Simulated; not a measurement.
# Ti2CN (P1): convergence with k mesh

Aim: find how far k mesh must go before the results for Ti2CN settle, at r2SCAN. This setting moves, with any that are tied to it; all else stays.

Everything below comes from runs of the program. Logs are shortened: lines on timing, memory, paths and dates and some standing lists are left out, and cuts for length are marked.

## Step 1: The cell of the first run

The typed cell holds 4 atoms: a = 5.255 Å, b = 5.255 Å, c = 5.255 Å, α = 33.48°, β = 33.48°, γ = 33.48°.

The cell comes from a database or a generator and needn't be the stable form of this composition.

The cell isn't the ideal one: atoms moved at random, drawn with an rms of 0.05 Å.

## Step 2: With k mesh 3 × 3 × 3

input.yaml reads:

```yaml
crystal:
  lattice:
    - [1.5136240179, 0.8738912342, 4.9555283065]
    - [-1.5136240179, 0.8738912342, 4.9555283065]
    - [0.0, -1.7477824684, 4.9555283065]
  atoms:
    - { symbol: Ti, position: [0.23306, 0.274659, 0.236569] }
    - { symbol: Ti, position: [0.745145, 0.735938, 0.758745] }
    - { symbol: "N", position: [0.517149, 0.488506, 0.494781] }
    - { symbol: C, position: [-0.006933, 0.009683, 0.010284] }
hamiltonian:
  xc: r2scan
  pseudopotentials: { kind: paw }
kpoints:
  mp_grid: { grid: [3, 3, 3] }
scf:
  occupations: { method: fermi_dirac, width: 0.05 }
output:
  forces: true
  stress: true
  eigenvalues: true
```

Potentials or basis: built-in PAW.

Run with:

```console
$ dft run input.yaml --threads 2 --pin off --max-ram 5632MiB --backend cpu --events-out ev --progress --plain --runs-dir out
```

It took 3 s on 2 threads of Arm Neoverse V2, shared host; peak memory 0.39 GiB.

What came out:

* Free energy: -5651.1029 eV
* Pressure: 0.9 GPa
* Largest force: 1.378 eV/Å
* Band gap on the k mesh: none (metal or under the smearing width)

## Step 3: With k mesh 4 × 4 × 4

Edit input.yaml of step 2 so:

```diff
@@ -14,3 +14,3 @@
 kpoints:
-  mp_grid: { grid: [3, 3, 3] }
+  mp_grid: { grid: [4, 4, 4] }
 scf:
```

Potentials or basis: built-in PAW.

Run with:

```console
$ dft run input.yaml --threads 2 --pin off --max-ram 5632MiB --backend cpu --events-out ev --progress --plain --runs-dir out
```

It took 4.4 s on 2 threads of Arm Neoverse V2, shared host; peak memory 0.43 GiB.

What came out:

```yaml
Free_energy: -5651.1439 eV
Pressure: 0.5 GPa
Largest_force: 1.703 eV/Å
Band_gap_on_the_k_mesh: none (metal or under the smearing width)
```

## Step 4: With k mesh 5 × 5 × 5

Edit input.yaml of step 3 so:

```diff
@@ -14,3 +14,3 @@
 kpoints:
-  mp_grid: { grid: [4, 4, 4] }
+  mp_grid: { grid: [5, 5, 5] }
 scf:
```

Run with:

```console
$ dft run input.yaml --threads 2 --pin off --max-ram 5632MiB --backend cpu --events-out ev --progress --plain --runs-dir out
```

It took 6.3 s on 2 threads of Arm Neoverse V2, shared host; peak memory 0.46 GiB.

What came out:

* Free energy: -5651.0965 eV
* Pressure: 0.7 GPa
* Largest force: 1.678 eV/Å
* Band gap on the k mesh: none (metal or under the smearing width)

## Step 5: With k mesh 6 × 6 × 6

Edit input.yaml of step 4 so:

```diff
@@ -14,3 +14,3 @@
 kpoints:
-  mp_grid: { grid: [5, 5, 5] }
+  mp_grid: { grid: [6, 6, 6] }
 scf:
```

Run with:

```console
$ dft run input.yaml --threads 2 --pin off --max-ram 5632MiB --backend cpu --events-out ev --progress --plain --runs-dir out
```

Wall time 9 s (2 threads of Arm Neoverse V2, shared host); peak memory 0.5 GiB.

Results:

```yaml
Free_energy: -5651.1087 eV
Pressure: 0.7 GPa
Largest_force: 1.650 eV/Å
Band_gap_on_the_k_mesh: none (metal or under the smearing width)
```

## Step 6: With k mesh 7 × 7 × 7

Edit input.yaml of step 5 so:

```diff
@@ -14,3 +14,3 @@
 kpoints:
-  mp_grid: { grid: [6, 6, 6] }
+  mp_grid: { grid: [7, 7, 7] }
 scf:
```

Potentials or basis: built-in PAW.

Run with:

```console
$ dft run input.yaml --threads 2 --pin off --max-ram 5632MiB --backend cpu --events-out ev --progress --plain --runs-dir out
```

Wall time 14 s (2 threads of Arm Neoverse V2, shared host); peak memory 0.56 GiB.

Results (log left out):

```
Free energy            : -5651.1229 eV
Pressure               : 0.6 GPa
Largest force          : 1.658 eV/Å
Band gap on the k mesh : none (metal or under the smearing width)
```

## Step 7: With k mesh 9 × 9 × 9

Edit input.yaml of step 6 so:

```diff
@@ -14,3 +14,3 @@
 kpoints:
-  mp_grid: { grid: [7, 7, 7] }
+  mp_grid: { grid: [9, 9, 9] }
 scf:
```

Run with:

```console
$ dft run input.yaml --threads 2 --pin off --max-ram 5632MiB --backend cpu --events-out ev --progress --plain --runs-dir out
```

Run time: 26 s. Hardware: 2 threads of Arm Neoverse V2, shared host; peak memory 0.73 GiB.

Results (log left out):

```
Free energy            : -5651.1135 eV
Pressure               : 0.6 GPa
Largest force          : 1.689 eV/Å
Band gap on the k mesh : none (metal or under the smearing width)
```

## Step 8: With k mesh 12 × 12 × 12

Edit input.yaml of step 7 so:

```diff
@@ -14,3 +14,3 @@
 kpoints:
-  mp_grid: { grid: [9, 9, 9] }
+  mp_grid: { grid: [12, 12, 12] }
 scf:
```

Run with:

```console
$ dft run input.yaml --threads 2 --pin off --max-ram 5632MiB --backend cpu --events-out ev --progress --plain --runs-dir out
```

Run time: 60 s. Hardware: 2 threads of Arm Neoverse V2, shared host; peak memory 1.2 GiB.

The run converged. Its results:

```yaml
Free_energy: -5651.1186 eV
Pressure: 0.6 GPa
Largest_force: 1.685 eV/Å
Band_gap_on_the_k_mesh: none (metal or under the smearing width)
```

## Step 9: With k mesh 14 × 14 × 14

Edit input.yaml of step 8 so:

```diff
@@ -14,3 +14,3 @@
 kpoints:
-  mp_grid: { grid: [12, 12, 12] }
+  mp_grid: { grid: [14, 14, 14] }
 scf:
```

Potentials or basis: built-in PAW.

Run with:

```console
$ dft run input.yaml --threads 2 --pin off --max-ram 5632MiB --backend cpu --events-out ev --progress --plain --runs-dir out
```

Run time: 96 s. Hardware: 2 threads of Arm Neoverse V2, shared host; peak memory 1.6 GiB.

Results (log left out):

```
Free energy            : -5651.1160 eV
Pressure               : 0.6 GPa
Largest force          : 1.689 eV/Å
Band gap on the k mesh : none (metal or under the smearing width)
```

## Step 10: With k mesh 17 × 17 × 17

Edit input.yaml of step 9 so:

```diff
@@ -14,3 +14,3 @@
 kpoints:
-  mp_grid: { grid: [14, 14, 14] }
+  mp_grid: { grid: [17, 17, 17] }
 scf:
```

Potentials or basis: built-in PAW.

Run with:

```console
$ dft run input.yaml --threads 2 --pin off --max-ram 5632MiB --backend cpu --events-out ev --progress --plain --runs-dir out
```

What it wrote:

```text
Warning: RAYON_NUM_THREADS=2 ignored (pool sized by the plan → 2); use --threads N
basis.fft_grid_basis auto: the FFT boxes are laid along the combinations [[1, 0, -1], [0, 1, -1], [0, 0, 1]] of the cell's own vectors, 3.027, 3.027 and 5.255 Å long. The dense box has 24×24×40 points. Along the cell's own vectors, as sized, it would have 40×40×40, 2.78 times as many. basis.fft_grid_basis: typed keeps the cell's own vectors: state it where this run's energies or levels are differenced outside the engine with another run's, or held beside a run that keeps those vectors.
Engine: dft, aarch64-unknown-linux-gnu
Pseudopotentials: kind: paw
Pseudopotential: Ti, paw, valence charge 12, recommended cutoff 500 eV (meta_gga), Ti.paw
Pseudopotential: N, paw, valence charge 5, recommended cutoff 500 eV (meta_gga), N.paw
Pseudopotential: C, paw, valence charge 4, recommended cutoff 500 eV (meta_gga), C.paw
Functional definition: r2SCAN
  parameter k0 = 0.174
  parameter k1 = 0.065
  parameter a1 = 4.9479
  exchange = r2scan_x(k0 = k0, k1 = k1, a1 = a1)
  correlation = r2scan_c
Crystal: 4 atoms, lattice volume = 39.329 Å³
Basis set: ecut = 500 eV, 1033 PW (Γ), FFT grids on a1−a3, a2−a3, a3, exchange–correlation on 96×96×160 points (64 copies of the dense FFT grid, shifted against one another)
Bands: 21, of which v1, the nominal top of the filled ones, is band 17 counted from 1 (16 counted from 0)
Symmetry: 1 space group operations
Space group: P1 (ITA 1), of the structure as read, at distance tolerance 3.4e-5 Å
k-points: 2457 of 4913 (time reversal used)
Non-local potential: Ti, projectors of the file, l = 0: 3, l = 1: 2, l = 2: 3, l = 3: 1
Non-local potential: N, projectors of the file, l = 0: 2, l = 1: 2, l = 2: 1
Non-local potential: C, projectors of the file, l = 0: 2, l = 1: 2, l = 2: 1
PAW form: soft (Blöchl's): semilocal exchange-correlation on the pseudo side does not see the compensation charge
PAW frozen core: Ti, regenerated for the run's functional (the file was generated under x = pbe(κ = 0.804, μ = 0.2195149727645171), c = pbe(β = 0.06672455060314922))
PAW frozen core: N, regenerated for the run's functional (the file was generated under x = pbe(κ = 0.804, μ = 0.2195149727645171), c = pbe(β = 0.06672455060314922))
PAW frozen core: C, regenerated for the run's functional (the file was generated under x = pbe(κ = 0.804, μ = 0.2195149727645171), c = pbe(β = 0.06672455060314922))
PAW one-centre angular grid: Ti, 590 points (default); XC on 160 Gauss nodes
PAW one-centre angular grid: N, 302 points (default); XC on 160 Gauss nodes
PAW one-centre angular grid: C, 302 points (default); XC on 239 of its mesh's 2573 points in the sphere
Initial density: superposition of atomic densities (neutral atoms: chi_scale 0, normalization atom), corrected by the library's trained network
Initial wavefunctions: pseudopotential atomic-orbital guess
Functional: x = r2scan, c = r2scan; τ floored in thin density (d = 2e-4 eV/Å³)
SCF iter   1: F=—  HF=-5650.994423 eV  |F-HF|=—  |Δ(HF+E_count)|=         —  Δρ=1.99e-2  dr2=1.90e-1  dr2_τ=2.91e-1  ethr=1.77e-3  ⟨swp⟩=4.9  Hψ=224760  notcnv=0
preconditioner: auto → Kerker (q_TF=auto, 2.650 Å⁻¹)  [metal: Δε(μ)=0.003 eV  Ē_g=8.450 eV  σ=0.050 eV  W_gap=0.01  n_scr=16 (ndim 8)  ℏωp=24.4 eV  f_vac=0.000  D(μ)=1.17/eV (n_scr^D=2)]
SCF iter   2: F=—  HF=-5651.113698 eV  |F-HF|=—  |Δ(HF+E_count)|=   1.19e-1  Δρ=6.46e-3  dr2=1.10e-2  dr2_τ=3.91e-3  ethr=5.77e-4  ⟨swp⟩=2.0  Hψ=102440  notcnv=0  defer=30
SCF iter   3: F=—  HF=-5651.116001 eV  |F-HF|=—  |Δ(HF+E_count)|=   2.30e-3  Δρ=3.75e-3  dr2=3.39e-3  dr2_τ=2.52e-4  ethr=3.34e-5  ⟨swp⟩=2.1  Hψ=71168  notcnv=0  defer=30
SCF iter   4: F=—  HF=-5651.117352 eV  |F-HF|=—  |Δ(HF+E_count)|=   1.35e-3  Δρ=1.59e-3  dr2=1.57e-3  dr2_τ=1.10e-4  ethr=1.03e-5  ⟨swp⟩=2.6  Hψ=85339  notcnv=0  defer=30
SCF iter   5: F=—  HF=-5651.117260 eV  |F-HF|=—  |Δ(HF+E_count)|=   9.24e-5  Δρ=4.07e-4  dr2=1.07e-4  dr2_τ=6.37e-6  ethr=4.76e-6  ⟨swp⟩=2.1  Hψ=72383  notcnv=0  defer=30
SCF iter   6: F=—  HF=-5651.117291 eV  |F-HF|=—  |Δ(HF+E_count)|=   3.11e-5  Δρ=1.63e-4  dr2=1.07e-5  dr2_τ=8.89e-7  ethr=3.25e-7  ⟨swp⟩=2.0  Hψ=70142  notcnv=0  defer=30
SCF iter   7: F=—  HF=-5651.117295 eV  |F-HF|=—  |Δ(HF+E_count)|=   4.27e-6  Δρ=3.33e-5  dr2=8.02e-7  dr2_τ=2.22e-8  ethr=3.23e-8  ⟨swp⟩=2.2  Hψ=74530  notcnv=0  defer=30
SCF iter   8: F=-5651.117295 eV  HF=-5651.117295 eV  |F-HF|=2.42e-9  |Δ(HF+E_count)|=   1.73e-7  Δρ=8.99e-6  dr2=4.71e-8  dr2_τ=1.14e-9  ethr=3.03e-10  ⟨swp⟩=3.4  Hψ=208751  notcnv=0
SCF 1 converged in 8 iterations: F = -5651.117295 eV  dr2 = 4.71e-8
SCF converged after 8 iterations
Free energy (F): -5651.117295 eV
Harris-Foulkes:  -5651.117295 eV  (|F-HF|=2.42e-9)
Internal energy: -5651.106765 eV  (E = F + TS)
E sigma→0 (E₀):  -5651.112030 eV
Entropy (-TS):   -0.010531 eV (-2.633 meV/atom)
Fermi energy:    16.196450 eV
--- Per-component energies (eV) ---
  E_band       = -235.185884
  E_kinetic    = 771.211585
  E_local      = -1565.595932  (includes V_loc(G=0)·N_el)
  E_nonlocal   = 80.702787
  E_hartree    = 628.349997
  E_xc         = -297.799803
  E_vxc        = -421.996022  (∫ρ·V_xc dr)
  E_paw        = -2340.714787  (= ΣΔE_a)
  E_vpaw       = -382.664712  (= ΣTr[D̂ρ^β])
  E_aug_tail   = 0.000210  (compensation charges beyond the density's cutoff)
  E_vtau       = 26.456788  (kinetic-family band-sum trace: ∫τ·v_τ [+ j·A + Jᵃ·Aᵃ] dr)
  E_ewald      = -2926.699569
  E_core_change = -0.561253  (= ΣΔE_core)
  E_smearing   = -0.010531  (= −TS)
  E_closure    = 0.000000  (closes the sum)
  Σ components = -5651.117295   (vs F -5651.117295, Δ=0.00e0)
--- Forces (eV/Å), atoms counted from 1 ---
  atom   1  Ti     0.66045579    -0.21802418     0.84553080
  atom   2  Ti    -0.16621233     0.25677502     0.86447482
  atom   3  N     -0.77242429    -0.19432878    -0.05279294
  atom   4  C      0.27818051     0.15557775    -1.65720929
  max |Σ_I F_I| component: 3.39e-6 eV/Å
--- Stress (GPa, compression-positive) ---
        0.845570      -0.422493      -0.857337
       -0.422493      -0.043278       0.967330
       -0.857339       0.967332       1.064843
  P = ⅓ Tr σ = 0.6224 GPa (6.224 kbar)
--- Band table (eV; the first three rows and the last of 2457) ---
  k-point 0: bands = ["-43.7709", "-43.6030", "-19.2621", "-18.7740", "-18.7605", "-18.6689", "-18.6268", "-18.6238", "-0.7759", "4.3321", "8.6974", "11.3336", "11.4197", "15.1958", "15.3680", "15.4612", "16.1212", "16.3785", "16.3965", "17.2188", "17.3774"]
  k-point 1: bands = ["-43.7687", "-43.6014", "-19.2542", "-18.7858", "-18.7664", "-18.6709", "-18.6422", "-18.6277", "-0.7325", "4.3253", "8.7815", "11.3374", "11.4409", "14.6879", "15.0975", "15.3303", "16.1089", "16.3892", "16.5738", "17.4666", "17.8466"]
  k-point 2: bands = ["-43.7622", "-43.5969", "-19.2310", "-18.8256", "-18.7770", "-18.6877", "-18.6764", "-18.6374", "-0.6101", "4.3180", "9.0169", "11.3281", "11.5017", "13.8394", "14.5843", "14.7875", "16.0588", "16.6822", "16.9893", "17.8830", "18.2638"]
  k-point 2456: bands = ["-43.7031", "-43.5574", "-19.2008", "-19.0705", "-18.9316", "-18.8558", "-18.8076", "-18.7250", "0.3007", "5.0467", "9.6751", "10.6033", "11.3064", "11.7619", "12.3019", "13.3750", "15.9871", "17.2772", "18.5760", "18.7043", "19.0214"]
```

Run time: 2.9 min. Hardware: 2 threads of Arm Neoverse V2, shared host; peak memory 2.5 GiB.

Results:

- Free energy: -5651.1173 eV
- Pressure: 0.6 GPa
- Largest force: 1.688 eV/Å
- Band gap on the k mesh: none (metal or under the smearing width)

## Step 11: Summary

```tsv
k mesh	energy less the tightest run, at zero smearing (meV/atom)	pressure (GPa)	largest force (eV/Å)	SCF cycles	CPU time (s)	peak memory (GiB)
3 × 3 × 3	3.87	0.93	1.378	10	5.8	0.39
4 × 4 × 4	-6.76	0.49	1.703	10	8.5	0.43
5 × 5 × 5	5.63	0.74	1.678	9	12	0.46
6 × 6 × 6	2.74	0.71	1.650	8	18	0.5
7 × 7 × 7	-1.56	0.57	1.658	9	27	0.56
9 × 9 × 9	1.19	0.64	1.689	8	53	0.73
12 × 12 × 12	-0.41	0.61	1.685	8	120	1.2
14 × 14 × 14	0.40	0.63	1.689	8	190	1.6
17 × 17 × 17	0.00	0.62	1.688	8	350	2.5
```

Against the tightest run, the energy stays within 1 meV/atom from 12 × 12 × 12 on; the pressure stays within 0.1 GPa from 6 × 6 × 6 on; the largest force stays within 0.005 eV/Å from 9 × 9 × 9 on. Meshes of other sizes hit other points, so gaps and Fermi surfaces needn't settle smoothly. The tightest run that finished is the yardstick and may itself not be fully converged.

Caveats: the PAW data sets come from PBE, with cores solved anew for the run's functional, which leaves a small shift of forces and pressure.
